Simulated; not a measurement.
Crystal: NaNiO2.

```
Ni Na O
1.0
     1.47259    0.85020    5.17285
    -1.47259    0.85020    5.17285
     0.00000   -1.70040    5.17285
Ni Na O
1 1 2
Cartesian
  0.0000 0.0000 0.0000
  0.0000 0.0000 7.7593
  0.0000 0.0000 11.3446
  0.0000 0.0000 4.1740
```

Measurements of this composition are mostly on another form, of space group No. 12.

Alike in all runs: program unnamed; functional PBEsol; potentials or basis built-in PAW; cutoff 420 eV (not typed: the program's choice for these potentials); k mesh 10 × 10 × 10; occupations fermi-dirac, width 0.05 eV.

Starts and where they ended:

| start | free energy over the lowest (meV/atom) | net moment (μB) | site or absolute moments (μB) | gap |
| --- | --- | --- | --- | --- |
| collinear spin, ferromagnetic start of up to 2.5 μB | 0.0 | 1.00 | Ni +0.74; Na +0.01; O +0.10 | none (metal or under the smearing width) |
| collinear spin, random start of up to 0.09 μB | 0.0 | -1.00 | Ni -0.74; Na -0.01; O -0.10 | none (metal or under the smearing width) |
| collinear spin, ferromagnetic start of up to 1 μB | 0.0 | 1.00 | Ni +0.74; Na +0.01; O +0.10 | none (metal or under the smearing width) |
| no spin polarisation | 32.5 | - | - | none (metal or under the smearing width) |

Allowing spin polarisation gains 33 meV/atom. A still lower state may exist.

Caveats: semilocal functionals often make such compounds metallic where correlation or magnetic order opens a gap, which also shifts bond lengths; a cell with one magnetic atom can't hold antiferromagnetic order, which such compounds often take (some runs); an odd number of electrons without spin polarisation forces a metal (some runs); a magnetic or distorted state may lie lower (some runs).

Run times: 4 timed runs behind this (PBEsol single point; inputs of 4 atoms) took 3.9 to 11 s of wall time each, on 2 threads of Arm Neoverse V1. Launch command: `dft run input.yaml --threads 2 --pin off --max-ram 5632MiB --backend cpu --events-out ev --progress --plain --runs-dir out`. The hosts were shared with other jobs. The program was a development build.
